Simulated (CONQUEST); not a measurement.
**TaS2: equation of state with PBEsol**

TaS2:

```
CELL_PARAMETERS angstrom
3.35000 0.00000 0.00000
0.00000 5.80237 0.00000
0.00000 0.00000 5.86000
ATOMIC_POSITIONS crystal
Ta 0.00000 0.00000 0.00000
Ta 0.50000 0.50000 0.00000
S 0.00000 0.33333 0.25000
S 0.50000 0.83333 0.25000
S 0.00000 0.66667 0.75000
S 0.50000 0.16667 0.75000
```

| Quantity | Value |
| --- | --- |
| Program | CONQUEST 1.3 |
| Task | equation of state |
| Functional | PBEsol |
| Potentials or basis | PseudoDojo NC PBEsol, DZP, grid of 32 × 60 × 60 points |
| k mesh | 8 × 5 × 5 |
| Occupations | fermi-dirac, width 0.05 eV |
| Spin | no spin polarisation |
| Solver | diagonalisation |
| SCF tolerance | 1e-06 |

```yaml
Equilibrium_volume: 19.69 Å³/atom
Bulk_modulus_at_fixed_shape_and_positions: 137 GPa
Pressure_derivative_of_the_bulk_modulus: 3.9
```

Energy against volume, from the lowest point:
```
volume (Å³/atom)  energy (meV/atom)
          17.845              86.93
          18.225              52.94
          18.605              28.27
          18.984              11.46
          19.364               2.30
          19.744               0.00
          20.123               3.73
```

All runs of the series together: 8.4 min on 1 thread of Intel(R) Xeon(R) Platinum 8488C (Sapphire Rapids), on a shared host.

Caveat: the DZP basis gives volumes some 2 % larger than converged bases do, and moduli off by several per cent; the cell was scaled at fixed shape and fractional positions, which overstates the stiffness of a crystal with free parameters, most of all of layers and chains; this functional lacks dispersion, which binds the layers, so the pressure and a relaxed spacing across them are unreliable; the basis of atomic orbitals isn't converged, which shifts pressures, moduli and gaps. Spin-orbit coupling is left out, which matters for the levels of Ta.
